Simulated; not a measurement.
**CoSn2: band structure with PBEsol**

Crystal: CoSn2.

```
CELL_PARAMETERS angstrom
-3.18250 3.18250 2.72850
3.18250 -3.18250 2.72850
3.18250 3.18250 -2.72850
ATOMIC_POSITIONS crystal
Sn 0.84200 0.65800 0.50000
Sn 0.34200 0.84200 0.18400
Sn 0.15800 0.34200 0.50000
Sn 0.65800 0.15800 0.81600
Co 0.75000 0.75000 0.00000
Co 0.25000 0.25000 0.00000
```

```json
{
 "Program": "unnamed code",
 "Task": "band structure",
 "Functional": "PBEsol",
 "Potentials or basis": "built-in PAW",
 "Cutoff": "420 eV (not typed: the program's choice for these potentials)",
 "k mesh": "7 × 7 × 7",
 "Occupations": "fermi-dirac, width 0.05 eV",
 "Spin": "collinear spin, ferromagnetic start",
 "Starting moments": "[0.0, 0.0, 0.0, 0.0, 2.0, 2.0] μB",
 "Path": "[[\"G\", \"X\", \"M\", \"G\", \"Z\", \"P\", \"N\", \"Z1\", \"M\"], [\"X\", \"P\"]]",
 "Points for each segment of the path": "14"
}
```

- Pressure: -4.1 GPa
- Largest force: 0.854 eV/Å
- Band gap on the k mesh: none (metal or under the smearing width)
- Net moment: 0.00 μB per cell
- Absolute moment: 0.00 μB per cell

Forces in eV/Å, atoms in the order of the input:
```
Sn   0.604 -0.604  0.000
Sn  -0.604 -0.604  0.000
Sn  -0.604  0.604  0.000
Sn   0.604  0.604  0.000
Co   0.000  0.000  0.000
Co   0.000  0.000  0.000
```

Stress tensor (GPa, compression positive):
```
-4.00  0.00  0.00
 0.00 -4.00  0.00
 0.00  0.00 -4.24
```

Levels at the corners of the path, in eV from the Fermi level:
Spin up:
| point | band 41 | band 42 | band 43 | band 44 | band 45 | band 46 | band 47 | band 48 |
| --- | --- | --- | --- | --- | --- | --- | --- | --- |
| Γ | -1.86 | -1.48 | -1.03 | -0.96 | -0.49 | -0.49 | 0.38 | 0.44 |
| X | -1.34 | -1.20 | -1.02 | -0.59 | -0.49 | 0.74 | 0.78 | 1.32 |
| M | -0.88 | -0.58 | -0.58 | 0.28 | 0.34 | 1.21 | 2.51 | 2.51 |
| Γ | -1.86 | -1.48 | -1.03 | -0.96 | -0.49 | -0.49 | 0.38 | 0.44 |
| Z | -0.87 | -0.62 | -0.62 | 0.24 | 0.37 | 0.84 | 1.53 | 1.53 |
| P | -1.26 | -1.26 | -0.70 | -0.70 | 0.88 | 0.88 | 1.15 | 1.15 |
| N | -1.01 | -1.01 | -0.64 | -0.64 | 0.25 | 0.25 | 1.80 | 1.80 |
| Z1 | -0.87 | -0.62 | -0.62 | 0.24 | 0.37 | 0.84 | 1.53 | 1.53 |
| M | -0.88 | -0.58 | -0.58 | 0.28 | 0.34 | 1.21 | 2.51 | 2.51 |
| X | -1.34 | -1.20 | -1.02 | -0.59 | -0.49 | 0.74 | 0.78 | 1.32 |
| P | -1.26 | -1.26 | -0.70 | -0.70 | 0.88 | 0.88 | 1.15 | 1.15 |
Spin down:
| point | band 42 | band 43 | band 44 | band 45 | band 46 | band 47 |
| --- | --- | --- | --- | --- | --- | --- |
| Γ | -1.48 | -1.03 | -0.96 | -0.49 | -0.49 | 0.38 |
| X | -1.20 | -1.02 | -0.59 | -0.49 | 0.74 | 0.78 |
| M | -0.58 | -0.58 | 0.28 | 0.34 | 1.21 | 2.51 |
| Γ | -1.48 | -1.03 | -0.96 | -0.49 | -0.49 | 0.38 |
| Z | -0.62 | -0.62 | 0.24 | 0.37 | 0.84 | 1.53 |
| P | -1.26 | -0.70 | -0.70 | 0.88 | 0.88 | 1.15 |
| N | -1.01 | -0.64 | -0.64 | 0.25 | 0.25 | 1.80 |
| Z1 | -0.62 | -0.62 | 0.24 | 0.37 | 0.84 | 1.53 |
| M | -0.58 | -0.58 | 0.28 | 0.34 | 1.21 | 2.51 |
| X | -1.20 | -1.02 | -0.59 | -0.49 | 0.74 | 0.78 |
| P | -1.26 | -0.70 | -0.70 | 0.88 | 0.88 | 1.15 |

It took 110 s on 2 threads of Arm Neoverse N1, with other jobs on the host, peak memory 0.91 GiB.

Caveat: the starting moments collapsed, and a magnetic state may lie lower; spin-orbit coupling is left out, which moves the levels of the heavy elements; the PAW data sets come from PBE, with cores solved anew for the run's functional, which leaves a small shift of forces and pressure; the starting moments weren't kept.
